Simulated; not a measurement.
LiMg: hydrostatic pressure series

These are results of an electronic-structure code, DFT PBE, scalar-relativistic, plane waves, PAW, not measurements. Settings: 420 eV cutoff, 12×12×12 k-mesh, Gaussian smearing of 0.10 eV, no spin polarisation.

Reference structure (relaxed):

```
CELL_PARAMETERS angstrom
3.43128 0.00000 0.00000
0.00000 3.43128 0.00000
0.00000 0.00000 3.43128
ATOMIC_POSITIONS crystal
Li 0.00000 0.00000 0.00000
Mg 0.50000 0.50000 0.50000
```

Cell and atoms are relaxed at each pressure within the symmetry of the start, at zero temperature, so transitions that lower the symmetry aren't seen. The k-mesh given is that at zero pressure and may differ at others. a, b and c are the lengths of the cell vectors above.

Pressures computed: -2, 2, 5, 10, 20, 40 GPa.

Task: At which pressure does the cell have a = 3.022, b = 3.022 and c = 3.022 Å?

Result: About 20 GPa, where V/V0 = 0.683.

Time and hardware: 7 of the runs behind this (inputs of 2 atoms) took 1.8 to 7.6 s of wall time each (median 5.5 s), on 1 to 2 threads of Intel Xeon 6975P-C (Granite Rapids), where recorded. Some hosts were shared with other jobs. The program was a development build.
